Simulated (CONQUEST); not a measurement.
CaFeAsF:

```xyz
8
Lattice="4.0566 0.0000 0.0000 0.0000 4.0566 0.0000 0.0000 0.0000 8.8989" Properties=species:S:1:pos:R:3 pbc="T T T"
As    2.0283    0.0000    2.8703
As    0.0000    2.0283    6.0287
Fe    2.0283    2.0283    4.4495
Fe    0.0000    0.0000    4.4495
Ca    2.0283    0.0000    7.6135
Ca    0.0000    2.0283    1.2854
F     2.0283    2.0283    0.0000
F     0.0000    0.0000    0.0000
```

The cell is a database's computed one.

```yaml
Program: CONQUEST 1.3
Task: single point
Functional: PBE
Potentials_or_basis: PseudoDojo NC PBE, DZP, grid cutoff 150 Ha
k_mesh: 5 × 5 × 3
Occupations: fermi-dirac, width 0.05 eV
Spin: collinear spin, ferromagnetic start
Starting_moments: "[0.0, 0.0, 3.0, 3.0, 0.0, 0.0, 0.0, 0.0] μB"
```

On this cell: pressure -5.3 GPa; largest force 0.398 eV/Å; net moment 6.55 μB per cell; site moments As +0.08; Fe +3.17; Ca +0.02; F +0.00 μB; band gap on the k mesh none (metal or under the smearing width).

The same run follows on a disturbed copy (atoms moved at random, drawn with an rms of 0.05 Å):

```
As Fe Ca F
1.0
     4.05656    0.00000    0.00000
     0.00000    4.05656    0.00000
     0.00000    0.00000    8.89894
As Fe Ca F
2 2 2 2
Direct
  0.50138 0.99849 0.31933
  0.00919 0.50290 0.67553
  0.49980 0.49870 0.49544
  0.98738 0.00326 0.50219
  0.49895 0.99712 0.84846
  0.99772 0.49349 0.14304
  0.50490 0.50093 0.00566
  0.00501 0.00510 0.99489
```

Problem. What does the disturbed cell give?

Solution. The energy (extrapolated to zero smearing) moves by +5.1 meV/atom; pressure -5.5 GPa; largest force 0.604 eV/Å; net moment 6.53 μB per cell; site moments As +0.08; Fe +3.17, +3.16; Ca +0.02; F +0.00 μB; band gap on the k mesh none (metal or under the smearing width).

Forces in eV/Å, atoms in the order of the input:
```
As  -0.149 -0.001  0.585
As  -0.165 -0.018 -0.367
Fe   0.105  0.022  0.017
Fe   0.171 -0.022 -0.183
Ca   0.072  0.039  0.313
Ca   0.095  0.088 -0.106
F   -0.078 -0.001 -0.274
F   -0.063 -0.115  0.001
```

Stress tensor (GPa, compression positive):
```
-6.69  0.00  0.07
 0.00 -6.48  0.03
 0.07  0.03 -3.29
```

Caveats: moments can come out somewhat high in this basis; the basis of atomic orbitals isn't converged, which shifts pressures, moduli and gaps; semilocal functionals often make such compounds metallic where correlation or magnetic order opens a gap, which also shifts bond lengths; only a ferromagnetic start was run, and an antiferromagnetic order may lie lower in energy.

Of two timed runs behind this (PBE single point), the shorter took 6 min of wall time and the longer 6.3 min, on one thread of Intel Xeon Platinum 8488C (Sapphire Rapids). Launch command: `OMP_NUM_THREADS=1 Conquest`. The hosts were shared, so the times are rough.
